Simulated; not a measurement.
Input and command of a calculation (plane waves; scalar-relativistic PAW potentials unless the input names others):

```yaml
crystal:
  lattice:
    - [4.4988, 0.0, 0.0]
    - [0.0, 4.4988, 0.0]
    - [0.0, 0.0, 4.4988]
  atoms:
    - { symbol: Ag, position: [0.5, 0.5, 0.0] }
    - { symbol: Ag, position: [0.0, 0.5, 0.5] }
    - { symbol: Ag, position: [0.5, 0.0, 0.5] }
    - { symbol: S, position: [0.5, 0.5, 0.5] }
    - { symbol: I, position: [0.0, 0.0, 0.0] }
basis:
  ecutwfc: "600 eV"
kpoints:
  mp_grid: { grid: [6, 6, 6] }
hamiltonian:
  xc: lda
scf:
  occupations: { method: gaussian, width: 0.05 }
  n_extra_bands: 8
output:
  forces: true
  eigenvalues: true
  stress: true
```

```bash
dft run input.yaml --threads 1 --pin off --max-ram 1228MiB --backend cpu --events-out ev --progress --plain --runs-dir out
```

Abridged log:
```
Basis set: ecut = 600 eV, 2969 PW (Γ)
Bands: 48, of which v1, the nominal top of the filled ones, is band 40 counted from 1 (39 counted from 0)
Symmetry: 48 space group operations
k-points: 20 of 216
SCF iter   1: F=—  HF=-30598.437575 eV  |F-HF|=—  |Δ(HF+E_count)|=         —  Δρ=9.86e-3  dr2=8.59e-2  ethr=1.77e-3  ⟨swp⟩=7.4  Hψ=3929  notcnv=0  defer=4
SCF iter   2: F=—  HF=-30598.416252 eV  |F-HF|=—  |Δ(HF+E_count)|=   2.13e-2  Δρ=3.41e-3  dr2=7.87e-3  ethr=1.07e-4  ⟨swp⟩=2.0  Hψ=1532  notcnv=0  defer=48
SCF iter   3: F=—  HF=-30598.414000 eV  |F-HF|=—  |Δ(HF+E_count)|=   2.25e-3  Δρ=1.29e-3  dr2=1.05e-3  ethr=9.83e-6  ⟨swp⟩=1.9  Hψ=1192  notcnv=0  defer=48
SCF iter   4: F=—  HF=-30598.413650 eV  |F-HF|=—  |Δ(HF+E_count)|=   3.50e-4  Δρ=2.00e-4  dr2=2.89e-5  ethr=1.32e-6  ⟨swp⟩=2.1  Hψ=1293  notcnv=0  defer=48
SCF iter   5: F=—  HF=-30598.413641 eV  |F-HF|=—  |Δ(HF+E_count)|=   9.35e-6  Δρ=3.89e-5  dr2=1.14e-6  ethr=3.62e-8  ⟨swp⟩=2.1  Hψ=1245  notcnv=0  defer=48
SCF iter   6: F=-30598.413641 eV  HF=-30598.413641 eV  |F-HF|=3.73e-8  |Δ(HF+E_count)|=   2.55e-7  Δρ=8.26e-6  dr2=6.99e-8  ethr=1.25e-10  ⟨swp⟩=10.2  Hψ=4230  notcnv=0
SCF 1 converged in 6 iterations: F = -30598.413641 eV  dr2 = 6.99e-8
SCF converged after 6 iterations
Free energy (F): -30598.413641 eV
Harris-Foulkes:  -30598.413641 eV  (|F-HF|=3.73e-8)
Internal energy: -30598.413641 eV  (E = F + TS)
E sigma→0 (E₀):  -30598.413641 eV
Fermi energy:    15.327101 eV
--- Forces (eV/Å), atoms counted from 1 ---
  atom   1  Ag     0.00000000     0.00000000     0.00000000
  atom   2  Ag     0.00000000     0.00000000     0.00000000
  atom   3  Ag     0.00000000     0.00000000     0.00000000
  atom   4  S      0.00000000     0.00000000     0.00000000
  atom   5  I      0.00000000     0.00000000     0.00000000
--- Stress (GPa, compression-positive) ---
       22.414584       0.000000       0.000000
        0.000000      22.414584       0.000000
        0.000000       0.000000      22.414584
  P = ⅓ Tr σ = 22.4146 GPa (224.146 kbar)
```

Apart from outputs, the input differs from a reference run on usual settings in basis.ecutwfc: 420 → "600 eV"; scf.n_extra_bands: not typed → 8. The reference, at the same geometry (not necessarily relaxed), gave pressure 22.42 GPa, largest force 0.000 eV/Å, gap on the mesh 0.34 eV. This run converged in 6 SCF iterations (reference: 6) with an energy at zero smearing 1.12 meV/atom below the reference's, pressure 22.41 GPa, largest force 0.000 eV/Å, gap on the mesh 0.34 eV.

Run times: 3 timed runs behind this (inputs of 5 atoms) took 4.2 to 6.9 s of wall time each, on one thread (processor not recorded). The program was a development build.
